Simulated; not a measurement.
## Sc: the effect of target pressure

Sc:

```
Sc
1.0
     3.30900    0.00000    0.00000
    -1.65450    2.86568    0.00000
     0.00000    0.00000    5.27330
Sc
2
Direct
  0.66667 0.33333 0.75000
  0.33333 0.66667 0.25000
```

Alike in all runs:

```yaml
Program: an electronic-structure code
Task: relaxation of cell and atoms
Functional: PBEsol
Potentials_or_basis: built-in PAW
Cutoff: "420 eV (not typed: the program's choice for these potentials)"
k_mesh: 9 × 9 × 5
Occupations: fermi-dirac, width 0.05 eV
Spin: no spin polarisation
```

Each run relaxes the cell or the atoms first.

```csv
target pressure,relaxed volume (Å³/atom)
0 GPa,23.67
2 GPa,22.90
5 GPa,21.92
10 GPa,20.59
20 GPa,18.60
30 GPa,?
```

What does the run with target pressure 30 GPa give?

Relaxed volume 17.10 Å³/atom.

Worked out: In Murnaghan's law V^(-B') rises as a straight line in P. The other rows fit best with B' = 2.7, V0 = 23.66 Å³/atom and B0 = 59 GPa, which gives 17.18 Å³/atom at 30 GPa, against the run's 17.10.

Caveats: the plane-wave basis is chosen anew once the cell has moved, so the energies of steps on either side of that aren't comparable; the PAW data sets come from PBE, with cores solved anew for the run's functional, which leaves a small shift of forces and pressure; the volume moved by over 15 % (some runs).

Timing: 6 timed runs behind this (PBEsol cell relaxation; inputs of 2 atoms) took 3.8 to 5.8 s of wall time each (median 4.8 s), on 2 threads of Intel Xeon Platinum 8375C (Ice Lake). Launch command: `dft run input.yaml --threads 2 --pin off --max-ram 5632MiB --backend cpu --events-out ev --progress --plain --runs-dir out`. The hosts were shared with other jobs. The program was a development build.
